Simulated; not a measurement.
Cell and atoms are relaxed with the symmetry kept. Start:

```yaml
crystal:
  lattice:
    - [2.67090, -5.60655, -0.00187]
    - [2.67090, 5.60655, -0.00187]
    - [-2.06648, 0.00000, 5.48362]
  atoms:
    - { symbol: Mo, position: [0.94107, 0.05893, 0.25000] }
    - { symbol: Mo, position: [0.05893, 0.94107, 0.75000] }
    - { symbol: P, position: [0.18422, 0.37307, 0.68273] }
    - { symbol: P, position: [0.62693, 0.81578, 0.81727] }
    - { symbol: P, position: [0.81578, 0.62693, 0.31727] }
    - { symbol: P, position: [0.37307, 0.18422, 0.18273] }
    - { symbol: P, position: [0.05535, 0.49925, 0.18941] }
    - { symbol: P, position: [0.50075, 0.94465, 0.31059] }
    - { symbol: P, position: [0.94465, 0.50075, 0.81059] }
    - { symbol: P, position: [0.49925, 0.05535, 0.68941] }
```

Level of theory: DFT PBE+D3(BJ), scalar-relativistic, plane waves, PAW.

Settings: cutoff 420 eV, Γ-centred mesh 8×8×8 on the computed 10-atom cell, Gaussian smearing of 0.10 eV; no spin polarisation.

Problem. What does it relax to?

Solution. The volume decreases by 0.58 Å³/atom to 15.84 Å³/atom, and the energy falls by 9.0 meV/atom. Final structure:
```xyz
10
Lattice="2.6437 -5.5465 0.0057 2.6437 5.5465 0.0057 -2.0299 0.0000 5.3960" Properties=species:S:1:pos:R:3 pbc="T T T"
Mo    2.1362   -4.9033    1.3547
Mo    1.1212    4.9033    4.0527
P     0.0928    1.0616    3.6865
P     2.1496    1.0616    4.4189
P     3.1646   -1.0616    1.7209
P     1.1078   -1.0616    0.9885
P     1.0816    2.4442    1.0290
P     3.1908    2.4442    1.6804
P     2.1758   -2.4442    4.3784
P     0.0666   -2.4442    3.7271
```

Cost: 1 run of about 6.6 core-minutes, on Arm Neoverse V2 (shared hosts).